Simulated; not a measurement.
A relaxation computed with an electronic-structure code, from input to last step.

```yaml
crystal:
  lattice:
    - [1.5993482328, 0.9233841328, 5.6408238287]
    - [-1.5993482328, 0.9233841328, 5.6408238287]
    - [0.0, -1.8467682655, 5.6408238287]
  atoms:
    - { symbol: Sc, position: [0.5, 0.5, 0.5] }
    - { symbol: Cu, position: [0.0, 0.0, 0.0] }
    - { symbol: O, position: [0.1067194999, 0.1067194999, 0.1067194999] }
    - { symbol: O, position: [0.8932805001, 0.8932805001, 0.8932805001] }
basis:
  ecutwfc: 420
kpoints:
  mp_grid: { grid: [12, 12, 12] }
hamiltonian:
  xc: lda
scf:
  occupations: { method: gaussian, width: 0.02 }
output:
  forces: true
  stress: true
  eigenvalues: true
  write_density: true
  write_potential: true
  elf: true
  volumetric_format: npy
relax:
  adjacent_minimum: "off"
  f_tol: 0.01
  max_steps: 30
  cell: { stress_tol: 0.1, fix: [volume] }
```

```bash
dft run input.yaml --threads 1 --pin off --max-ram 2560MiB --backend cpu --events-out ev --progress --plain --runs-dir out
```

The calculation used DFT LDA, scalar-relativistic, plane waves, PAW.

The volume is held at 1.03 times that of the relaxed cell.

Of 5 frames 4 are shown, positions in Å and forces in eV/Å; the SCF threshold varies from step to step. Steps run on the plane waves of an earlier cell, with a Pulay correction in the pressure. The basis is chosen afresh for the last frame, the zero of the energies, and at times for earlier ones too; energy and pressure can step there, also at an unchanged geometry. Where two frames share a geometry here, they differ by under 2 meV/atom and 0.3 GPa.

```xyz
4
Lattice="1.5993 0.9234 5.6408 -1.5993 0.9234 5.6408 0.0000 -1.8468 5.6408" Properties=species:S:1:pos:R:3:forces:R:3 pbc="T T T" step=1 free_energy_over_end_meV_per_atom=0.59 pressure_GPa=-4.75
Sc    0.0000    0.0000    8.4612    0.0000    0.0000    0.0000
Cu    0.0000    0.0000    0.0000    0.0000    0.0000    0.0000
O     0.0000    0.0000    1.8060    0.0000    0.0000    0.0135
O     0.0000    0.0000   15.1165    0.0000    0.0000   -0.0135
4
Lattice="1.6040 0.9261 5.6082 -1.6040 0.9261 5.6082 0.0000 -1.8521 5.6082" Properties=species:S:1:pos:R:3:forces:R:3 pbc="T T T" step=2 free_energy_over_end_meV_per_atom=0.14 pressure_GPa=-4.33
Sc    0.0000    0.0000    8.4123    0.0000    0.0000    0.0000
Cu    0.0000    0.0000    0.0000    0.0000    0.0000    0.0000
O     0.0000    0.0000    1.8036    0.0000    0.0000   -0.0866
O     0.0000    0.0000   15.0211    0.0000    0.0000    0.0866
4
Lattice="1.6041 0.9261 5.6073 -1.6041 0.9261 5.6073 0.0000 -1.8523 5.6073" Properties=species:S:1:pos:R:3:forces:R:3 pbc="T T T" step=3 free_energy_over_end_meV_per_atom=0.08 pressure_GPa=-4.32
Sc    0.0000    0.0000    8.4110    0.0000    0.0000    0.0000
Cu    0.0000    0.0000    0.0000    0.0000    0.0000    0.0000
O     0.0000    0.0000    1.8015    0.0000    0.0000   -0.0309
O     0.0000    0.0000   15.0205    0.0000    0.0000    0.0309
4
Lattice="1.6044 0.9263 5.6054 -1.6044 0.9263 5.6054 0.0000 -1.8526 5.6054" Properties=species:S:1:pos:R:3:forces:R:3 pbc="T T T" step=5 free_energy_over_end_meV_per_atom=0.00 pressure_GPa=-4.29
Sc    0.0000    0.0000    8.4081    0.0000    0.0000    0.0000
Cu    0.0000    0.0000    0.0000    0.0000    0.0000    0.0000
O     0.0000    0.0000    1.8000    0.0000    0.0000    0.0000
O     0.0000    0.0000   15.0162    0.0000    0.0000    0.0000
```

The run took 70 s on 1 thread of Arm Neoverse V1, with other jobs on the host, peak memory 0.49 GiB.